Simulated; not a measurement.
HgTe:

```
Hg Te
1.0
     0.00000    3.18000    3.18000
     3.18000    0.00000    3.18000
     3.18000    3.18000    0.00000
Hg Te
1 1
Cartesian
  -0.0059 0.0061 -0.0062
  3.1701 3.1789 3.1743
```

The cell isn't the ideal one: atoms moved at random, drawn with an rms of 0.02 Å.

* Program: an electronic-structure code
* Task: relaxation of cell and atoms
* Functional: PBEsol
* Dispersion: D3(BJ)
* Potentials or basis: all-electron LAPW, scalar-relativistic
* Basis error allowed: 0.001 eV/atom
* k mesh: 7 × 7 × 7
* Occupations: gaussian, width 0.05 eV
* Spin: collinear spin, ferromagnetic start
* Starting moments: [0.5, 0.0] μB

At the start: volume 32.16 Å³/atom.

Problem. Where does the relaxation end?

Solution. Over 6 steps the energy falls by 205.1 meV/atom and the volume is 25.88 Å³/atom (-19.5 %); space group Fm-3m (No. 225, to 0.05 Å); moment 0.00 μB per cell.

The path:
| step | energy change (eV) | largest force (eV/Å) | volume (Å³) |
| --- | --- | --- | --- |
| 1 | 0.0000 | 0.0034 | 64.31 |
| 2 | -0.3640 | 0.0133 | 55.36 |
| 3 | -0.3877 | 0.0059 | 49.51 |
| 4 | -0.4097 | 0.0040 | 52.09 |
| 5 | -0.4101 | 0.0005 | 51.76 |
| 6 | -0.4101 | 0.0005 | 51.76 |

Final structure:
```xyz
2
Lattice="0.0000 2.9580 2.9580 2.9580 0.0000 2.9580 2.9580 2.9580 0.0000" Properties=species:S:1:pos:R:3 pbc="T T T"
Hg   -0.0073    0.0024   -0.0055
Te    2.9506    2.9602    2.9524
```

Caveat: the volume moved by over 15 %; the starting moments weren't kept.

The PBEsol+D3(BJ) cell relaxation behind this (2 atoms in its input) needed 13 min of wall time on one thread of Intel Xeon at 2.7 GHz, with a peak memory of 1.1 GiB. The command was `dft run input.yaml --threads 1 --pin off --max-ram 3072MiB --backend cpu --events-out ev --progress --plain --runs-dir out`. The host was shared with other jobs. The program was a development build.
